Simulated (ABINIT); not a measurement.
CuAu3 in ABINIT: the effect of potentials

Crystal: CuAu3.

```xyz
4
Lattice="3.9800 0.0000 0.0000 0.0000 3.9800 0.0000 0.0000 0.0000 3.9800" Properties=species:S:1:pos:R:3 pbc="T T T"
Au    1.9900    1.9900    0.0000
Au    1.9900    0.0000    1.9900
Au    0.0000    1.9900    1.9900
Cu    0.0000    0.0000    0.0000
```

Alike in all runs:

| Quantity | Value |
| --- | --- |
| Program | ABINIT 10.8.3 (patched build) |
| Task | single point |
| Functional | PBEsol |
| k mesh | 7 × 7 × 7 |
| Occupations | fermi-dirac, width 0.05 eV |
| Spin | no spin polarisation |

| potentials | cutoff | pressure (GPa) |
| --- | --- | --- |
| PseudoDojo NC SR PBEsol v0.4.1 standard | 1252 eV | -1.4 |
| PseudoDojo NC SR PBEsol v0.4 stringent | 1415 eV | -1.3 |
| JTH PAW PBE v2.0 | 707 eV | ? |

Problem. What does the run with potentials JTH PAW PBE v2.0 give?

Solution. Pressure -0.4 GPa.

Caveats: the PAW data sets were made with another functional, which shifts forces and pressure a little (some runs).

The runs don't all hold the same shells in valence.

Timing: 3 timed runs behind this (PBEsol single point; inputs of 4 atoms) took 96 s to 5.6 min of wall time each, on one thread of Intel Xeon 6975P-C (Granite Rapids). Launch command: `abinit run.abi > log 2>&1`. The hosts were shared with other jobs, which can slow a run.
